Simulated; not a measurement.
Ti3O5: ⁴⁷Ti nuclear quadrupole resonance

Cell: a computed structure from the Materials Project (it need not be an observed phase), taken as it stands.

Space group C2/m (No. 12); a = 9.7807, b = 3.7872, c = 9.9611 Å, β = 91.87°.

```csv
site,Wyckoff,site symmetry,x,y,z
Ti1,4i,m,0.1971,0.0000,0.7563
Ti2,4i,m,0.8717,0.0000,0.9487
Ti5,4i,m,0.1353,0.0000,0.4355
O7,4i,m,0.9481,0.0000,0.3867
O8,4i,m,0.6774,0.0000,0.0607
O9,4i,m,0.0460,0.0000,0.8678
O12,4i,m,0.7658,0.0000,0.7488
O13,4i,m,0.3119,0.0000,0.5736
```

One atom of each set is listed; the run and its k-mesh use a cell of 16 atoms with edges of 5.24, 5.24, 9.96 Å.

Method: Kohn–Sham DFT, PBE, plane waves and PAW (field gradients read without the response of the frozen cores, which leaves them typically 4 to 6 % off), scalar-relativistic, 420 eV cutoff, Γ-centred 9×9×3 k-points, Fermi–Dirac smearing 0.05 eV.

⁴⁷Ti: I = 5/2, Q = 302.0 mb (year-2017 value). Static lattice, zero field.

**Question.** At which frequencies do the ⁴⁷Ti NQR lines lie?

**Answer.** For I = 5/2 and η = 0 the lines are 3|C_Q|/20 and twice that; η pulls their ratio below 2.

```json
{"site": "Ti1", "atoms": "2", "V_zz (10²¹ V/m²)": "-1.55", "C_Q (MHz)": "-11.3", "η": "0.30", "line frequencies (MHz)": "1.85, 3.33"}
{"site": "Ti2", "atoms": "2", "V_zz (10²¹ V/m²)": "0.85", "C_Q (MHz)": "6.22", "η": "0.29", "line frequencies (MHz)": "1.02, 1.83"}
{"site": "Ti5", "atoms": "2", "V_zz (10²¹ V/m²)": "-2.52", "C_Q (MHz)": "-18.4", "η": "0.29", "line frequencies (MHz)": "3.00, 5.43"}
```

**Question.** And for Ti-49 (I = 7/2, Q = 247.0 mb) on Ti5?

**Answer.** C_Q scales with Q to -15.0 MHz, with lines at 1.36, 2.07, 3.19 MHz.

At Ti1 V_zz points along its shortest bond, to O (within 9°).

The largest force is 0.3 eV/Å, so the atoms aren't at the calculated equilibrium and relaxing them would move these values. The run finds no gap above 0.1 eV (a metal, or nearly one), so the gradients can move by 10 % or more with the k-mesh. Semilocal functionals can leave a metal where correlation in the d or f shell opens a gap in the real compound, and that would change the values at and beside Ti.

Run time: the run behind this (16 atoms in its input) took 67 s (wall time) on one thread of Intel Xeon Platinum 8488C (Sapphire Rapids), with a peak memory of 0.97 GiB. Command: `dft run input.yaml --threads 1 --pin off --max-ram 3072MiB --backend cpu --events-out ev --progress --plain --runs-dir out`. The host was shared with other jobs. The program was a development build.
